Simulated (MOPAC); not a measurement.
**PM7 on Te2Mo: a test of settings**

Aim: start from a run with usual settings and see what each changed setting does to the results.

Program: MOPAC 23.2.5. Level of theory: PM7, atoms fixed, no spin polarisation. These are calculated values, not measurements.

## Step 1: Starting point

The structure is hexagonal, space group P-6m2 (No. 187). Conventional cell: a = 3.537 Å, b = 3.537 Å, c = 7.827 Å, α = 90.00°, β = 90.00°, γ = 120.00°. Te (site symmetry 3m) has 3 Mo at 2.72 Å as nearest neighbours. Mo (site symmetry -6m2) is surrounded by 6 Te at 2.72 Å.

Structure file:

```cif
data_structure
_symmetry_space_group_name_H-M 'P 1'
_symmetry_Int_Tables_number 1
_cell_length_a 3.5371
_cell_length_b 3.5371
_cell_length_c 7.8268
_cell_angle_alpha 90.000
_cell_angle_beta 90.000
_cell_angle_gamma 120.000
_cell_volume 84.80
loop_
_atom_site_label
_atom_site_type_symbol
_atom_site_fract_x
_atom_site_fract_y
_atom_site_fract_z
_atom_site_occupancy
Te1 Te 0.33333 0.66667 0.77052 1
Te2 Te 0.33333 0.66667 0.22948 1
Mo1 Mo 0.00000 0.00000 0.00000 1
```

The structure type (database structure) is imposed and need not be the compound's stable one.

## Step 2: The reference run

The gap of PM6 and PM7 is a difference of Hartree-Fock-like orbital energies, with no screening; it often comes out too large, and it hangs on the parameters.

Input file run.mop:

```
PM7 1SCF GRADIENTS AUX(PRECISION=6) THREADS=1
crystal as a cluster of 3x3x1 conventional cells

Te -0.000000 1 2.042161 1 6.030689 1
Te -0.000000 1 2.042161 1 1.796136 1
Mo 0.000000 1 0.000000 1 0.000000 1
Te -1.768563 1 5.105402 1 6.030689 1
Te -1.768563 1 5.105402 1 1.796136 1
Mo -1.768563 1 3.063241 1 0.000000 1
Te -3.537127 1 8.168644 1 6.030689 1
Te -3.537127 1 8.168644 1 1.796136 1
Mo -3.537127 1 6.126483 1 0.000000 1
Te 3.537127 1 2.042161 1 6.030689 1
Te 3.537127 1 2.042161 1 1.796136 1
Mo 3.537127 1 0.000000 1 0.000000 1
Te 1.768563 1 5.105402 1 6.030689 1
Te 1.768563 1 5.105402 1 1.796136 1
Mo 1.768563 1 3.063241 1 0.000000 1
Te -0.000000 1 8.168644 1 6.030689 1
Te -0.000000 1 8.168644 1 1.796136 1
Mo -0.000000 1 6.126483 1 0.000000 1
Te 7.074253 1 2.042161 1 6.030689 1
Te 7.074253 1 2.042161 1 1.796136 1
Mo 7.074253 1 0.000000 1 0.000000 1
Te 5.305690 1 5.105402 1 6.030689 1
Te 5.305690 1 5.105402 1 1.796136 1
Mo 5.305690 1 3.063241 1 0.000000 1
Te 3.537127 1 8.168644 1 6.030689 1
Te 3.537127 1 8.168644 1 1.796136 1
Mo 3.537127 1 6.126483 1 0.000000 1
Tv 10.611380 1 0.000000 1 0.000000 1
Tv -5.305690 1 9.189724 1 0.000000 1
Tv 0.000000 1 0.000000 1 7.826825 1
```

Run with:

```sh
$ mopac run.mop
```

What it wrote, shortened:

```text
[...]
           Empirical Formula: Te18 Mo9  =    27 atoms
[...]
     SCF FIELD WAS ACHIEVED
[...]
                                                       MOPAC v23.2.5 Linux
          FINAL HEAT OF FORMATION =      10145.52242 KCAL/MOL =   42448.86580 KJ/MOL
          Calculated Heat of Formation is very large, re-run using keyword 'CHECK'
          H.o.F. per unit cell    =       1127.28027 KCAL, for 9 unit cells, unit cell = Te2 Mo1
          GRADIENT NORM           =      13073.85435          =       2516.06455 PER ATOM
          IONIZATION POTENTIAL    =          6.470452 EV
          HOMO LUMO ENERGIES (EV) =         -6.470 -2.829
          NO. OF FILLED LEVELS    =         81
          MOLECULAR WEIGHT        =       3160.2600         POINT GROUP:  C1
          VOLUME OF UNIT CELL     =        763.238 CUBIC ANGSTROMS
          DENSITY                 =          6.876 GRAMS/CC
[...]
                             CARTESIAN COORDINATES
   1   Te       -0.000000000     2.042161000     6.030689000
   2   Te       -0.000000000     2.042161000     1.796136000
   3   Mo        0.000000000     0.000000000     0.000000000
   4   Te       -1.768563000     5.105402000     6.030689000
   5   Te       -1.768563000     5.105402000     1.796136000
   6   Mo       -1.768563000     3.063241000     0.000000000
   7   Te       -3.537127000     8.168644000     6.030689000
   8   Te       -3.537127000     8.168644000     1.796136000
   9   Mo       -3.537127000     6.126483000     0.000000000
  10   Te        3.537127000     2.042161000     6.030689000
  11   Te        3.537127000     2.042161000     1.796136000
  12   Mo        3.537127000     0.000000000     0.000000000
  13   Te        1.768563000     5.105402000     6.030689000
[...]
              NET ATOMIC CHARGES AND DIPOLE CONTRIBUTIONS
  ATOM NO.   TYPE          CHARGE      No. of ELECS.   s-Pop       p-Pop       d-Pop
    1         Te          -0.194823        6.1948     1.75441     4.44041
    2         Te          -0.194823        6.1948     1.75441     4.44041
    3         Mo           0.390006        5.6100     0.75849     0.08680     4.76470
    4         Te          -0.195136        6.1951     1.75441     4.44073
    5         Te          -0.195136        6.1951     1.75441     4.44073
    6         Mo           0.389994        5.6100     0.75822     0.08680     4.76499
    7         Te          -0.195076        6.1951     1.75441     4.44066
    8         Te          -0.195076        6.1951     1.75441     4.44066
    9         Mo           0.390080        5.6099     0.75813     0.08680     4.76499
   10         Te          -0.194943        6.1949     1.75441     4.44053
   11         Te          -0.194943        6.1949     1.75441     4.44053
   12         Mo           0.390113        5.6099     0.75869     0.08680     4.76440
[...]
 * JOB ENDED NORMALLY *
[...]
```

Wall time 2.2 s (1 thread of AMD EPYC 7B13 (Zen 3), shared host); peak memory 0.02 GiB.

Gap 3.64 eV. The 27 atoms of the cluster fold only a few k-points onto the zone centre, so gap and energy may not be converged in the cluster's size. The state is unphysical (a heat of formation of +376 kcal/mol an atom), so these numbers say nothing of the crystal.

## Step 3: Change: method = MNDO

Edit run.mop of step 2 so:

```diff
@@ -1,2 +1,2 @@
-PM7 1SCF GRADIENTS AUX(PRECISION=6) THREADS=1
+MNDO 1SCF GRADIENTS AUX(PRECISION=6) THREADS=1
 crystal as a cluster of 3x3x1 conventional cells
```

Run with:

```sh
$ mopac run.mop
```

What it wrote:

```text
[... start of the log left out ...]
    19        Te          7.0743      2.0422      6.0307
    20        Te          7.0743      2.0422      1.7961
    21        Mo          7.0743      0.0000      0.0000
    22        Te          5.3057      5.1054      6.0307
    23        Te          5.3057      5.1054      1.7961
    24        Mo          5.3057      3.0632      0.0000
    25        Te          3.5371      8.1686      6.0307
    26        Te          3.5371      8.1686      1.7961
    27        Mo          3.5371      6.1265      0.0000

 DATA ARE NOT AVAILABLE FOR ELEMENT NO. 42
 Te: (MNDO): J. J. P. STEWART, J. MOL. MOD., 10, 155-164 (2004)

          SOME ELEMENTS HAVE BEEN SPECIFIED FOR WHICH
          NO PARAMETERS ARE AVAILABLE.  CALCULATION STOPPED.

          Parameters for some elements are missing

           Empirical Formula: Te18 Mo9  =    27 atoms

 ******************************************************************************
 *                                                                            *
 *     Error and normal termination messages reported in this calculation     *
 *                                                                            *
 * Parameters for some elements are missing                                   *
 * JOB ENDED NORMALLY                                                         *
 *                                                                            *
 ******************************************************************************

 TOTAL JOB TIME:             0.00 SECONDS

 == MOPAC DONE ==
```

Run time: 0.06 s. Hardware: 1 thread of AMD EPYC 7B13 (Zen 3), shared host; peak memory 0.012 GiB.

The program refused the job: «Parameters for some elements are missing».

## Step 4: Change: method = PM6-D3H4

Edit run.mop of step 3 so:

```diff
@@ -1,2 +1,2 @@
-MNDO 1SCF GRADIENTS AUX(PRECISION=6) THREADS=1
+PM6-D3H4 1SCF GRADIENTS AUX(PRECISION=6) THREADS=1
 crystal as a cluster of 3x3x1 conventional cells
```

Run with:

```sh
$ mopac run.mop
```

What it wrote, shortened:

```text
[...]
           Empirical Formula: Te18 Mo9  =    27 atoms
[...]
     SCF FIELD WAS ACHIEVED
[...]
                                                       MOPAC v23.2.5 Linux
          FINAL HEAT OF FORMATION =      -6834.23703 KCAL/MOL =  -28594.44775 KJ/MOL
          H.o.F. per unit cell    =       -759.35967 KCAL, for 9 unit cells, unit cell = Te2 Mo1
          GRADIENT NORM           =        706.62968          =       135.99095 PER ATOM
          IONIZATION POTENTIAL    =          7.217991 EV
          HOMO LUMO ENERGIES (EV) =         -7.218 -3.614
          NO. OF FILLED LEVELS    =         81
          MOLECULAR WEIGHT        =       3160.2600         POINT GROUP:  C1
          VOLUME OF UNIT CELL     =        763.238 CUBIC ANGSTROMS
          DENSITY                 =          6.876 GRAMS/CC
                              A   =         10.611 ANGSTROMS
                              B   =         10.611 ANGSTROMS
                              C   =          7.827 ANGSTROMS
[...]
              NET ATOMIC CHARGES AND DIPOLE CONTRIBUTIONS
  ATOM NO.   TYPE          CHARGE      No. of ELECS.   s-Pop       p-Pop       d-Pop
    1         Te           0.372156        5.6278     1.70933     3.91851
    2         Te           0.372156        5.6278     1.70933     3.91851
    3         Mo          -0.745011        6.7450     1.63908     2.87776     2.22818
    4         Te           0.371690        5.6283     1.70934     3.91897
    5         Te           0.371690        5.6283     1.70934     3.91897
    6         Mo          -0.741773        6.7418     1.63967     2.87477     2.22734
    7         Te           0.371757        5.6282     1.70930     3.91894
    8         Te           0.371757        5.6282     1.70930     3.91894
    9         Mo          -0.742507        6.7425     1.63968     2.87562     2.22720
   10         Te           0.371904        5.6281     1.70931     3.91879
   11         Te           0.371904        5.6281     1.70931     3.91879
   12         Mo          -0.749442        6.7494     1.63842     2.88219     2.22883
[...]
 * JOB ENDED NORMALLY *
[...]
```

Wall time 3.5 s (1 thread of AMD EPYC 7B13 (Zen 3), shared host); peak memory 0.028 GiB.

Totals of another method or basis aren't compared here. The state is unphysical (a heat of formation of -253 kcal/mol an atom), so these numbers say nothing of the crystal.

## Step 5: Change: CUTOFP = 10

Edit run.mop of step 4 so:

```diff
@@ -1,2 +1,2 @@
-PM6-D3H4 1SCF GRADIENTS AUX(PRECISION=6) THREADS=1
+PM7 1SCF CUTOFP=10 GRADIENTS AUX(PRECISION=6) THREADS=1
 crystal as a cluster of 3x3x1 conventional cells
```

Run with:

```sh
$ mopac run.mop
```

What it wrote, shortened:

```text
[...]
           Empirical Formula: Te18 Mo9  =    27 atoms
[...]
     SCF FIELD WAS ACHIEVED
[...]
                                                       MOPAC v23.2.5 Linux
          FINAL HEAT OF FORMATION =      10140.14223 KCAL/MOL =   42426.35508 KJ/MOL
          Calculated Heat of Formation is very large, re-run using keyword 'CHECK'
          H.o.F. per unit cell    =       1126.68247 KCAL, for 9 unit cells, unit cell = Te2 Mo1
          GRADIENT NORM           =      13063.96040          =       2514.16045 PER ATOM
          IONIZATION POTENTIAL    =          6.462723 EV
          HOMO LUMO ENERGIES (EV) =         -6.463 -2.797
          NO. OF FILLED LEVELS    =         81
          MOLECULAR WEIGHT        =       3160.2600         POINT GROUP:  C1
          VOLUME OF UNIT CELL     =        763.238 CUBIC ANGSTROMS
          DENSITY                 =          6.876 GRAMS/CC
[...]
              NET ATOMIC CHARGES AND DIPOLE CONTRIBUTIONS
  ATOM NO.   TYPE          CHARGE      No. of ELECS.   s-Pop       p-Pop       d-Pop
    1         Te          -0.207423        6.2074     1.75441     4.45301
    2         Te          -0.207423        6.2074     1.75441     4.45301
    3         Mo           0.415183        5.5848     0.75757     0.08671     4.74054
    4         Te          -0.207713        6.2077     1.75441     4.45330
    5         Te          -0.207713        6.2077     1.75441     4.45330
    6         Mo           0.415167        5.5848     0.75731     0.08671     4.74082
    7         Te          -0.207662        6.2077     1.75441     4.45325
    8         Te          -0.207662        6.2077     1.75441     4.45325
    9         Mo           0.415256        5.5847     0.75722     0.08671     4.74082
   10         Te          -0.207542        6.2075     1.75441     4.45313
   11         Te          -0.207542        6.2075     1.75441     4.45313
   12         Mo           0.415281        5.5847     0.75777     0.08671     4.74024
[...]
 * JOB ENDED NORMALLY *
[...]
```

It took 0.86 s on 1 thread of AMD EPYC 7B13 (Zen 3), shared host; peak memory 0.017 GiB.

Against the reference run the gap moves by +0.03 eV and the energy by -8.6 meV/atom. The state is unphysical (a heat of formation of +376 kcal/mol an atom), so these numbers say nothing of the crystal.

## Step 6: Change: method = RM1

Edit run.mop of step 5 so:

```diff
@@ -1,2 +1,2 @@
-PM7 1SCF CUTOFP=10 GRADIENTS AUX(PRECISION=6) THREADS=1
+RM1 1SCF GRADIENTS AUX(PRECISION=6) THREADS=1
 crystal as a cluster of 3x3x1 conventional cells
```

Run with:

```sh
$ mopac run.mop
```

What it wrote:

```text
[... start of the log left out ...]
    19        Te          7.0743      2.0422      6.0307
    20        Te          7.0743      2.0422      1.7961
    21        Mo          7.0743      0.0000      0.0000
    22        Te          5.3057      5.1054      6.0307
    23        Te          5.3057      5.1054      1.7961
    24        Mo          5.3057      3.0632      0.0000
    25        Te          3.5371      8.1686      6.0307
    26        Te          3.5371      8.1686      1.7961
    27        Mo          3.5371      6.1265      0.0000

 DATA ARE NOT AVAILABLE FOR ELEMENT NO. 42
 DATA ARE NOT AVAILABLE FOR ELEMENT NO. 52

          SOME ELEMENTS HAVE BEEN SPECIFIED FOR WHICH
          NO PARAMETERS ARE AVAILABLE.  CALCULATION STOPPED.

          Parameters for some elements are missing

           Empirical Formula: Te18 Mo9  =    27 atoms

 ******************************************************************************
 *                                                                            *
 *     Error and normal termination messages reported in this calculation     *
 *                                                                            *
 * Parameters for some elements are missing                                   *
 * JOB ENDED NORMALLY                                                         *
 *                                                                            *
 ******************************************************************************

 TOTAL JOB TIME:             0.01 SECONDS

 == MOPAC DONE ==
```

Wall time 0.06 s (1 thread of AMD EPYC 7B13 (Zen 3), shared host); peak memory 0.012 GiB.

The program refused the job: «Parameters for some elements are missing».

## Step 7: Change: ITRY = 3

Edit run.mop of step 6 so:

```diff
@@ -1,2 +1,2 @@
-RM1 1SCF GRADIENTS AUX(PRECISION=6) THREADS=1
+PM7 1SCF ITRY=3 GRADIENTS AUX(PRECISION=6) THREADS=1
 crystal as a cluster of 3x3x1 conventional cells
```

Run with:

```sh
$ mopac run.mop
```

What it wrote:

```text
[... start of the log left out ...]
    17      Te         -0.00000000  *   8.16864400  *   1.79613600  *
    18      Mo         -0.00000000  *   6.12648300  *   0.00000000  *
    19      Te          7.07425300  *   2.04216100  *   6.03068900  *
    20      Te          7.07425300  *   2.04216100  *   1.79613600  *
    21      Mo          7.07425300  *   0.00000000  *   0.00000000  *
    22      Te          5.30569000  *   5.10540200  *   6.03068900  *
    23      Te          5.30569000  *   5.10540200  *   1.79613600  *
    24      Mo          5.30569000  *   3.06324100  *   0.00000000  *
    25      Te          3.53712700  *   8.16864400  *   6.03068900  *
    26      Te          3.53712700  *   8.16864400  *   1.79613600  *
    27      Mo          3.53712700  *   6.12648300  *   0.00000000  *
    28      Tv         10.61138000  *   0.00000000  *   0.00000000  *
    29      Tv         -5.30569000  *   9.18972400  *   0.00000000  *
    30      Tv          0.00000000  *   0.00000000  *   7.82682500  *

          THE SCF CALCULATION FAILED.

          UNABLE TO ACHIEVE SELF-CONSISTENCE

 ******************************************************************************
 *                                                                            *
 *     Error and normal termination messages reported in this calculation     *
 *                                                                            *
 * THE SCF CALCULATION FAILED.                                                *
 * UNABLE TO ACHIEVE SELF-CONSISTENCE                                         *
 * JOB ENDED NORMALLY                                                         *
 *                                                                            *
 ******************************************************************************

 TOTAL JOB TIME:             0.36 SECONDS

 == MOPAC DONE ==
```

Wall time 0.41 s (1 thread of AMD EPYC 7B13 (Zen 3), shared host); peak memory 0.018 GiB.

The run did not converge: «UNABLE TO ACHIEVE SELF-CONSISTENCE».

## Step 8: Change: cluster = 1x1x1

Input file run.mop:

```
PM7 1SCF GRADIENTS AUX(PRECISION=6) THREADS=1
crystal as a cluster of 1x1x1 conventional cells

Te -0.000000 1 2.042161 1 6.030689 1
Te -0.000000 1 2.042161 1 1.796136 1
Mo 0.000000 1 0.000000 1 0.000000 1
Tv 3.537127 1 0.000000 1 0.000000 1
Tv -1.768563 1 3.063241 1 0.000000 1
Tv 0.000000 1 0.000000 1 7.826825 1
```

Run with:

```sh
$ mopac run.mop
```

What it wrote:

```text
[... start of the log left out ...]
     1        Te         -0.0000      2.0422      6.0307
     2        Te         -0.0000      2.0422      1.7961
     3        Mo          0.0000      0.0000      0.0000

 General Reference for PM7:
 "Optimization of Parameters for Semiempirical Methods VI: More Modifications to the
 NDDO Approximations and Re-optimization of Parameters", J. J. P. Stewart, J. Mol. Mod., 1:32, 19 (2013)

           Empirical Formula: Te2 Mo  =     3 atoms

          Translation vector length 1:    3.537 Angstroms
          Translation vector length 2:    3.537 Angstroms
          Translation vector length 3:    7.827 Angstroms

          Distance between faces 2 and 3 is unreasonably small: 3.063 Angstroms, min: 4.000
          Distance between faces 1 and 3 is unreasonably small: 3.063 Angstroms, min: 4.000

          One or more translation vectors are unreasonably small
          To over-ride this safety check, add keyword 'GEO-OK'

 ******************************************************************************
 *                                                                            *
 *     Error and normal termination messages reported in this calculation     *
 *                                                                            *
 * One or more translation vectors are unreasonably small                     *
 * JOB ENDED NORMALLY                                                         *
 *                                                                            *
 ******************************************************************************

 TOTAL JOB TIME:             0.01 SECONDS

 == MOPAC DONE ==
```

Wall time 0.07 s (1 thread of AMD EPYC 7B13 (Zen 3), shared host); peak memory 0.013 GiB.

The program refused the job.

(Continued in part 2 of 2.)
